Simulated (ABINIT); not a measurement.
The system is MnIr.

```
Ir Mn
1.0
     2.72590    0.00000    0.00000
     0.00000    2.72590    0.00000
     0.00000    0.00000    3.64300
Ir Mn
1 1
Direct
  0.00000 0.00000 0.00000
  0.50000 0.50000 0.50000
```

```yaml
Program: ABINIT 10.8.3 (patched build)
Task: relaxation of cell and atoms
Functional: LDA
Potentials_or_basis: JTH PAW LDA v2.0
Cutoff: 707 eV
k_mesh: 8 × 8 × 5
Occupations: fermi-dirac, width 0.05 eV
Spin: collinear spin, ferromagnetic start
Starting_moments: "[0.6, 4.0] μB"
```

At the start: pressure -28.0 GPa; volume 13.53 Å³/atom.

Problem. Where does the relaxation end?

Solution. Over 7 steps the energy falls by 152.3 meV/atom and the volume is 12.07 Å³/atom (-10.8 %); space group P4/mmm (No. 123, to 0.05 Å); moment 0.32 μB per cell.

The path:
```csv
step,energy change (eV),largest force (eV/Å),pressure (GPa),volume (Å³)
1,0.0000,0.0000,-27.96,27.07
2,-0.2764,0.0000,-9.38,24.82
3,-0.2981,0.0000,5.01,23.82
4,-0.3034,0.0000,0.25,24.12
5,-0.3043,0.0000,-0.11,24.15
6,-0.3047,0.0000,-0.05,24.15
7,-0.3047,0.0000,-0.01,24.15
```

Final structure:
```
CELL_PARAMETERS angstrom
2.59902 0.00000 0.00000
0.00000 2.59902 0.00000
0.00000 0.00000 3.57484
ATOMIC_POSITIONS crystal
Ir 0.00000 0.00000 0.00000
Mn 0.50000 0.50000 0.50000
```

Caveat: small starting moments can end in a higher magnetic state in this program; the volume moved by -11 % from the deposited cell, more than functionals usually miss; the moment fell far below its start of 4 μB, so a state of higher moment may lie lower in energy; the atomic spheres overlap.

Cost: the LDA cell relaxation behind this (2 atoms in its input) took 14 min of wall time on one thread of Arm Neoverse V1. Launch command: `abinit run.abi > log 2>&1`. The host was shared, so the time is rough.
